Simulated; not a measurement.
# Two inputs for KH9O5

This input was run with an electronic-structure code:

```yaml
crystal:
  lattice:
    - [7.157539, 0.0, 0.0]
    - [0.0, 11.293776, 0.0]
    - [-1.14451, 0.0, 7.080187]
  atoms:
    - { symbol: K, position: [0.568419, 0.839085, 0.650177] }
    - { symbol: K, position: [0.431581, 0.339085, 0.849823] }
    - { symbol: K, position: [0.431581, 0.160915, 0.349823] }
    - { symbol: K, position: [0.568419, 0.660915, 0.150177] }
    - { symbol: H, position: [0.034125, 0.907092, 0.378776] }
    - { symbol: H, position: [0.965875, 0.407092, 0.121224] }
    - { symbol: H, position: [0.965875, 0.092908, 0.621224] }
    - { symbol: H, position: [0.034125, 0.592908, 0.878776] }
    - { symbol: H, position: [0.092749, 0.907746, 0.603348] }
    - { symbol: H, position: [0.907251, 0.407746, 0.896652] }
    - { symbol: H, position: [0.907251, 0.092254, 0.396652] }
    - { symbol: H, position: [0.092749, 0.592254, 0.103348] }
    - { symbol: H, position: [0.921873, 0.756269, 0.987892] }
    - { symbol: H, position: [0.078127, 0.256269, 0.512108] }
    - { symbol: H, position: [0.078127, 0.243731, 0.012108] }
    - { symbol: H, position: [0.921873, 0.743731, 0.487892] }
    - { symbol: H, position: [0.862611, 0.880008, 0.072476] }
    - { symbol: H, position: [0.137389, 0.380008, 0.427524] }
    - { symbol: H, position: [0.237899, 0.900643, 0.896255] }
    - { symbol: H, position: [0.137389, 0.119992, 0.927524] }
    - { symbol: H, position: [0.336725, 0.054679, 0.758595] }
    - { symbol: H, position: [0.663275, 0.554679, 0.741405] }
    - { symbol: H, position: [0.663275, 0.945321, 0.241405] }
    - { symbol: H, position: [0.336725, 0.445321, 0.258595] }
    - { symbol: H, position: [0.542951, 0.100877, 0.837805] }
    - { symbol: H, position: [0.457049, 0.600877, 0.662195] }
    - { symbol: H, position: [0.457049, 0.899123, 0.162195] }
    - { symbol: H, position: [0.542951, 0.399123, 0.337805] }
    - { symbol: H, position: [0.983313, 0.534571, 0.340823] }
    - { symbol: H, position: [0.016687, 0.034571, 0.159177] }
    - { symbol: H, position: [0.016687, 0.465429, 0.659177] }
    - { symbol: H, position: [0.983313, 0.965429, 0.840823] }
    - { symbol: H, position: [0.237534, 0.732491, 0.466489] }
    - { symbol: H, position: [0.762466, 0.232491, 0.033511] }
    - { symbol: H, position: [0.762466, 0.267509, 0.533511] }
    - { symbol: H, position: [0.237534, 0.767509, 0.966489] }
    - { symbol: H, position: [0.237899, 0.599357, 0.396255] }
    - { symbol: H, position: [0.762101, 0.099357, 0.103745] }
    - { symbol: H, position: [0.762101, 0.400643, 0.603745] }
    - { symbol: H, position: [0.862611, 0.619992, 0.572476] }
    - { symbol: O, position: [0.09302, 0.855706, 0.488285] }
    - { symbol: O, position: [0.90698, 0.355706, 0.011715] }
    - { symbol: O, position: [0.90698, 0.144294, 0.511715] }
    - { symbol: O, position: [0.09302, 0.644294, 0.988285] }
    - { symbol: O, position: [0.819488, 0.816863, 0.9765] }
    - { symbol: O, position: [0.180512, 0.316863, 0.5235] }
    - { symbol: O, position: [0.180512, 0.183137, 0.0235] }
    - { symbol: O, position: [0.819488, 0.683137, 0.4765] }
    - { symbol: O, position: [0.460345, 0.071819, 0.721607] }
    - { symbol: O, position: [0.539655, 0.571819, 0.778393] }
    - { symbol: O, position: [0.539655, 0.928181, 0.278393] }
    - { symbol: O, position: [0.460345, 0.428181, 0.221607] }
    - { symbol: O, position: [0.323509, 0.836049, 0.958115] }
    - { symbol: O, position: [0.676491, 0.336049, 0.541885] }
    - { symbol: O, position: [0.676491, 0.163951, 0.041885] }
    - { symbol: O, position: [0.323509, 0.663951, 0.458115] }
    - { symbol: O, position: [0.08424, 0.00116, 0.782377] }
    - { symbol: O, position: [0.91576, 0.50116, 0.717623] }
    - { symbol: O, position: [0.91576, 0.99884, 0.217623] }
    - { symbol: O, position: [0.08424, 0.49884, 0.282377] }
kpoints:
  mp_grid: { grid: [3, 2, 3] }
scf:
  occupations: { method: fermi_dirac, width: 0.02 }
  mixing: { algorithm: broyden, beta: 0.05 }
hamiltonian:
  xc: pbe
  pseudopotentials: { kind: paw }
output:
  forces: true
  stress: true
  populations: true
  efg:
    quadrupole_moments_barn: { K: 0.0603, H: 0.00285783, O: -0.02558 }
    contact_densities: true
basis:
  ecutwfc: "400 eV"
total_charge: -1
```

It converged. Of its output the block on the nuclei alone is shown, without the SCF iterations, energies, forces and stress (one atom of each set, the first 14 sets):

```
--- PAW observables at the nuclei: V_zz in 10²¹ V/m², potentials from the cell's mean, atoms counted from 1 ---
  atom   1  K  V_zz =    +2.062198   η = 0.4741   by run symmetry: allowed   C_q = +3.0068 MHz
            electrostatic potential = -2060.790335 V   contact ρ = 34767.392479 e/Å³
  atom   5  H  V_zz =    +2.508610   η = 0.1288   by run symmetry: allowed   C_q = +0.1734 MHz
            electrostatic potential = -33.602127 V   contact ρ = 2.708369 e/Å³
  atom   9  H  V_zz =    +2.479629   η = 0.1278   by run symmetry: allowed   C_q = +0.1713 MHz
            electrostatic potential = -33.579175 V   contact ρ = 2.710071 e/Å³
  atom  13  H  V_zz =    +3.033778   η = 0.1112   by run symmetry: allowed   C_q = +0.2096 MHz
            electrostatic potential = -33.726193 V   contact ρ = 2.831377 e/Å³
  atom  17  H  V_zz =    +2.716187   η = 0.1122   by run symmetry: allowed   C_q = +0.1877 MHz
            electrostatic potential = -33.741559 V   contact ρ = 2.767707 e/Å³
  atom  19  H  V_zz =    +2.608969   η = 0.1519   by run symmetry: allowed   C_q = +0.1803 MHz
            electrostatic potential = -33.435595 V   contact ρ = 2.740437 e/Å³
  atom  21  H  V_zz =    +3.626960   η = 0.1034   by run symmetry: allowed   C_q = +0.2506 MHz
            electrostatic potential = -33.299753 V   contact ρ = 2.946583 e/Å³
  atom  25  H  V_zz =    +2.996685   η = 0.1017   by run symmetry: allowed   C_q = +0.2071 MHz
            electrostatic potential = -33.309298 V   contact ρ = 2.815528 e/Å³
  atom  29  H  V_zz =    +4.024317   η = 0.0078   by run symmetry: allowed   C_q = +0.2781 MHz
            electrostatic potential = -34.114856 V   contact ρ = 3.033474 e/Å³
  atom  33  H  V_zz =    +3.021922   η = 0.1485   by run symmetry: allowed   C_q = +0.2088 MHz
            electrostatic potential = -33.372701 V   contact ρ = 2.823864 e/Å³
  atom  41  O  V_zz =   -10.956841   η = 0.7811   by run symmetry: allowed   C_q = +6.7770 MHz
            electrostatic potential = -615.404457 V   contact ρ = 2155.498832 e/Å³
  atom  45  O  V_zz =   -11.466877   η = 0.9500   by run symmetry: allowed   C_q = +7.0925 MHz
            electrostatic potential = -615.581685 V   contact ρ = 2155.469423 e/Å³
  atom  49  O  V_zz =   -13.155054   η = 0.8939   by run symmetry: allowed   C_q = +8.1367 MHz
            electrostatic potential = -615.084035 V   contact ρ = 2155.340357 e/Å³
  atom  53  O  V_zz =   -11.894933   η = 0.8391   by run symmetry: allowed   C_q = +7.3573 MHz
            electrostatic potential = -615.229881 V   contact ρ = 2155.319518 e/Å³
```

Q: Can these gradients be trusted, and how do they compare with a run on standard settings?

A: Not as converged values. Against the standard input the change is `basis.ecutwfc`: not typed → 400 eV; `total_charge`: not typed → -1; `scf.mixing.algorithm`: not typed → broyden; `scf.mixing.beta`: not typed → 0.05. A site carries the number of its first atom; V_zz in 10²¹ V/m².

```tsv
site	atom	V_zz standard	η standard	V_zz here	η here
K	1	2.14	0.46	2.06	0.47
H5	5	2.50	0.13	2.51	0.13
H9	9	2.47	0.13	2.48	0.13
H17	17	2.72	0.11	2.72	0.11
H21	21	3.64	0.10	3.63	0.10
H25	25	2.99	0.10	3.00	0.10
H29	29	4.05	0.01	4.02	0.01
O41	41	-11.13	0.77	-10.96	0.78
O45	45	-11.55	0.95	-11.47	0.95
O49	49	-13.34	0.89	-13.16	0.89
O53	53	-12.03	0.83	-11.89	0.84
O57	57	11.97	0.06	11.72	0.07
```

The largest change of V_zz is on O57, from 11.97 to 11.72. In per cent, |V_zz| changes by -4 on K, -1 to 0 on H, -2 to -1 on O (all sites that start above 2). The table leaves out 3 of the 15 sites, with |V_zz| up to 3.04; their tensors move by 0.01 at most along any direction. The statements above cover all sites. The changed cell holds a charge of -1 on a uniform background, so it isn't the neutral crystal. It has an odd number of electrons and no spin polarisation, so the extra carrier is shared by both spins and spread out, where a real one carries spin and can localise. The gap no longer holds the Fermi energy in the changed run, so its gradients also hang on the k-mesh and the smearing. SCF iterations: 7 and 17. New warnings: cutoff below recommended. In the changed run the cutoff of 400 eV lies below the one recommended for these PAW files, yet the gradients stay close to the reference.

On the reference run: The lattice is static: at room temperature water may turn and average the couplings of its hydrogen.

Of two timed runs behind this (inputs of 60 atoms), the shorter needed 1.7 min of wall time and the longer 1.9 min, on one thread of Arm Neoverse V2. Launch command: `dft run input.yaml --threads 1 --pin off --max-ram 2560MiB --backend cpu --events-out ev --progress --plain --runs-dir out`. The hosts were shared with other jobs. The program was a development build.
